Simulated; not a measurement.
WO3:

```
CELL_PARAMETERS angstrom
7.29800 0.00000 0.00000
-3.64900 6.32025 0.00000
0.00000 0.00000 3.89900
ATOMIC_POSITIONS crystal
W 0.00000 0.50000 0.00000
W 0.50000 0.50000 0.00000
W 0.50000 0.00000 0.00000
O 0.42400 0.21200 0.00000
O 0.21200 0.78800 0.00000
O 0.78800 0.57600 0.00000
O 0.57600 0.78800 0.00000
O 0.78800 0.21200 0.00000
O 0.21200 0.42400 0.00000
O 0.00000 0.50000 0.50000
O 0.50000 0.50000 0.50000
O 0.50000 0.00000 0.50000
```

- Program: an electronic-structure code
- Task: relaxation of cell and atoms
- Functional: PBE
- Dispersion: D3(BJ)
- Potentials or basis: built-in PAW
- Cutoff: 420 eV (not typed: the program's choice for these potentials)
- k mesh: 4 × 4 × 7
- Occupations: fermi-dirac, width 0.05 eV
- Spin: no spin polarisation

At the start: volume 14.99 Å³/atom.

Q: Where does the relaxation end?

A: It ends after 7 steps and the volume is 15.17 Å³/atom (+1.2 %); space group P6/mmm (No. 191, to 0.05 Å).

The path:
| step | energy change (eV) | largest force (eV/Å) | volume (Å³) |
| --- | --- | --- | --- |
| 1 | 0.0000 | 0.0701 | 179.84 |
| 2 | -0.2538 | 0.0684 | 182.10 |
| 3 | -0.2567 | 0.0015 | 181.81 |
| 4 | -0.2564 | 0.0008 | 181.90 |
| 5 | -0.2694 | 0.0010 | 181.90 |
| 6 | -0.2691 | 0.0004 | 182.02 |
| 7 | -0.2693 | 0.0004 | 182.02 |

Final structure:
```
W O
1.0
     7.42092    0.00000    0.00000
    -3.71046    6.42670    0.00000
     0.00000    0.00000    3.81651
W O
3 9
Direct
  0.00000 0.50000 0.00000
  0.50000 0.50000 0.00000
  0.50000 0.00000 0.00000
  0.42822 0.21411 0.00000
  0.21411 0.78589 0.00000
  0.78589 0.57178 0.00000
  0.57178 0.78589 0.00000
  0.78589 0.21411 0.00000
  0.21411 0.42822 0.00000
  0.00000 0.50000 0.50000
  0.50000 0.50000 0.50000
  0.50000 0.00000 0.50000
```

Caveat: the plane-wave basis is chosen anew once the cell has moved, so the energies of steps on either side of that aren't comparable; the pressure holds a Pulay correction of +0.6 GPa for the finite cutoff.

Time and hardware: a run of the PBE+D3(BJ) cell relaxation behind this (12 atoms in its input) took 26 s on 4 threads of Arm Neoverse V2, with a peak memory of 0.62 GiB. Launch command: `dft run input.yaml --threads 4 --pin off --max-ram 11264MiB --backend cpu --events-out ev --progress --plain --runs-dir out`. The host was shared with other jobs. The program was a development build.
